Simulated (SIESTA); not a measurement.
A run of SIESTA 5.4.2 is set up as follows.

The input SnP.fdf:

```
SystemName                      SnP
SystemLabel                     SnP
NumberOfSpecies                 2
NumberOfAtoms                   2
%block ChemicalSpeciesLabel
  1  50 Sn
  2  15 P
%endblock ChemicalSpeciesLabel
%include structure.fdf

%block kgrid.MonkhorstPack
   10   0   0  0.0
    0  10   0  0.0
    0   0  10  0.0
%endblock kgrid.MonkhorstPack
XC.Functional                   VDW
XC.Authors                      LMKLL
PAO.BasisSize                   DZP
PAO.EnergyShift                 0.002 Ry
Mesh.Cutoff                     500 Ry
OccupationFunction              FD
ElectronicTemperature           0.05 eV
MaxSCFIterations                120
SCF.MustConverge                false
SCF.Mixer.Method                Pulay
SCF.Mixer.Weight                0.25
SCF.Mixer.History               8
SCF.DM.Tolerance                5.0e-05
SCF.H.Tolerance                 1.0e-03 eV
WriteForces                     true
Charge.Mulliken                 end
Charge.Hirshfeld                end
Charge.Voronoi                  end
SaveRho                         true
SaveElectrostaticPotential      true
BandLinesScale                  ReciprocalLatticeVectors
%block BandLines
    1    0.000000   0.000000   0.000000  \Gamma
   11    0.000000   0.000000   0.500000  X
    5   -0.200170   0.200170   0.500000  Y
    5   -0.350085   0.350085   0.350085  S
   11    0.000000   0.000000   0.000000  \Gamma
   10    0.500000   0.500000  -0.500000  Z
    5    0.350085   0.649915  -0.350085  S1
    6    0.000000   0.500000   0.000000  N
    8    0.250000   0.250000   0.250000  P
    7    0.500000   0.500000  -0.200170  Y1
    7    0.500000   0.500000  -0.500000  Z
    1    0.000000   0.000000   0.500000  X
    5    0.250000   0.250000   0.250000  P
%endblock BandLines
```

The input structure.fdf:

```
LatticeConstant                 1.0 Ang
%block LatticeVectors
    -1.9203422812     1.9203422812     3.0350411077
     1.9203422812    -1.9203422812     3.0350411077
     1.9203422812     1.9203422812    -3.0350411077
%endblock LatticeVectors
AtomicCoordinatesFormat         Fractional
%block AtomicCoordinatesAndAtomicSpecies
     0.0006089000     0.0006089000     0.0000000000  1  Sn
     0.5713921000     0.5713921000     0.0000000000  2  P
%endblock AtomicCoordinatesAndAtomicSpecies
```

Potentials or basis: PseudoDojo 0.5 standard (PBE files), DZP (energy shift 0.002 Ry).

Launch:

```bash
$ siesta SnP.fdf > SnP.out 2>&1
```

Predict the Hirshfeld charges.

Sn +0.20; P -0.20 e.

Predict the band gap on the k mesh.

none (metal or under the smearing width).

Predict the largest force.

0.193 eV/Å.

What does it give for the pressure?

11.3 GPa.

Levels at the corners of the path, in eV from the Fermi level:
| point | band 6 | band 7 | band 8 | band 9 | band 10 | band 11 | band 12 | band 13 | band 14 | band 15 |
| --- | --- | --- | --- | --- | --- | --- | --- | --- | --- | --- |
| Γ | -13.09 | -2.29 | -1.53 | -1.53 | -1.08 | 3.78 | 4.77 | 4.77 | 5.83 | 8.42 |
| X | -10.05 | -5.95 | -5.82 | -3.93 | -2.83 | 2.33 | 6.16 | 8.71 | 9.52 | 10.59 |
| Y | -10.04 | -7.57 | -5.11 | -4.12 | -0.17 | 3.58 | 5.54 | 7.42 | 7.44 | 10.74 |
| S | -10.40 | -7.99 | -5.04 | -2.22 | -0.31 | 4.27 | 4.96 | 6.33 | 7.79 | 10.14 |
| Γ | -13.09 | -2.29 | -1.53 | -1.53 | -1.08 | 3.78 | 4.77 | 4.77 | 5.83 | 8.42 |
| Z | -10.82 | -7.18 | -3.40 | -3.13 | -3.13 | 3.54 | 7.82 | 7.86 | 7.86 | 11.37 |
| S1 | -10.40 | -7.99 | -5.04 | -2.22 | -0.31 | 4.27 | 4.96 | 6.33 | 7.79 | 10.14 |
| N | -10.88 | -8.54 | -2.00 | -0.81 | 0.83 | 1.80 | 2.26 | 2.95 | 9.94 | 11.15 |
| P | -9.93 | -6.75 | -5.04 | -5.04 | -0.66 | 2.67 | 5.11 | 5.11 | 10.35 | 10.35 |
| Y1 | -10.04 | -7.57 | -5.11 | -4.12 | -0.17 | 3.58 | 5.54 | 7.42 | 7.44 | 10.74 |
| Z | -10.82 | -7.18 | -3.40 | -3.13 | -3.13 | 3.54 | 7.82 | 7.86 | 7.86 | 11.37 |
| X | -10.05 | -5.95 | -5.82 | -3.93 | -2.83 | 2.33 | 6.16 | 8.71 | 9.52 | 10.59 |
| P | -9.93 | -6.75 | -5.04 | -5.04 | -0.66 | 2.67 | 5.11 | 5.11 | 10.35 | 10.35 |

Caveat: semicore shells carry a single zeta, which can move pressures by several GPa and volumes by a few percent; the potentials were made for another functional, which shifts forces and pressure; spin-orbit coupling is left out, which moves the levels of the heavy elements; the basis of atomic orbitals isn't converged, which shifts pressures, moduli and gaps.

Time and hardware: the vdW-DF2 band structure behind this (2 atoms in its input) needed 2.4 min of wall time on one thread of Arm Neoverse N1. The host was shared with other jobs, which can slow a run.
